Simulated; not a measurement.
All numbers below come from an electronic-structure code, DFT PBE, scalar-relativistic, plane waves, PAW.

Settings: cutoff 420 eV, Γ-centred mesh 10×10×6 on the computed 2-atom cell, Gaussian smearing of 0.10 eV; no spin polarisation.

Structure with the computed forces (eV/Å) in the last three columns:

```xyz
2
Lattice="4.0304 -0.0050 0.0254 -2.0195 3.5345 -0.0305 0.0350 -0.0284 5.7609" Properties=species:S:1:pos:R:3:forces:R:3 pbc="T T T" pressure_GPa=-0.56
Sr   -0.0154   -0.0024    0.0262    0.0230   -0.0150   -0.0840
Mg    2.0466    1.1630    2.8610   -0.0230    0.0150    0.0840
```

Stress tensor (GPa, compression positive):

```
-0.26 -0.08 -0.16
-0.08 -0.40  0.12
-0.16  0.12 -1.01
```

The PBE single point behind this (2 atoms in its input) took 15 s of wall time on one thread (processor not recorded). The program was a development build.
